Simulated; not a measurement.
# MoPt under changes of volume

One of the cells (15.605 Å³/atom); the others are scaled copies at fixed shape and fractional positions:

```
CELL_PARAMETERS angstrom
2.82147 0.00000 0.00000
-1.41074 2.44347 0.00000
0.00000 0.00000 4.52709
ATOMIC_POSITIONS crystal
Pt 0.33333 0.66667 0.50000
Mo 0.66667 0.33333 0.00000
```

The cell comes from a database or a generator and needn't be the stable form of this composition.

```yaml
Program: an electronic-structure code
Functional: PBEsol
Potentials_or_basis: all-electron LAPW, scalar-relativistic
Cutoff: 259 eV (chosen from the basis error)
Basis_error_allowed: 0.001 eV/atom
k_mesh: 11 × 11 × 6
Occupations: fermi-dirac, width 0.05 eV
Spin: no spin polarisation
```

```tsv
volume (Å³/atom)	energy over the lowest point (meV/atom)	pressure (GPa)
14.669	?	?
14.981	0.00	0.1
15.293	5.74	-5.7
15.605	22.11	-10.9
15.917	47.91	-15.4
16.230	82.04	-19.5
16.542	123.56	-23.0
```

Question: What does the run at 14.669 Å³/atom give?

Answer: Energy over the lowest point 6.29 meV/atom; pressure 6.6 GPa.

Worked out: A Birch-Murnaghan fit of order 3 (a polynomial in V^(-2/3)) to the other rows has its minimum at 14.98 Å³/atom, just outside them, with B0 = V·E''(V) = 295 GPa and B' = 4.8 at fixed shape and positions, which overstates the stiffness. It gives 6.21 meV/atom at 14.669 Å³/atom, against the run's 6.29, and -dE/dV = 6.5 GPa, against 6.6.

Energies are extrapolated to zero smearing.

Run times: 7 timed runs behind this (PBEsol single point; inputs of 2 atoms) took 90 to 97 s of wall time each (median 95 s), on one thread of Arm Neoverse N1. Launch command: `dft run input.yaml --threads 1 --pin off --max-ram 3072MiB --backend cpu --events-out ev --progress --plain --runs-dir out`. The hosts were shared, so the times are rough. The program was a development build.
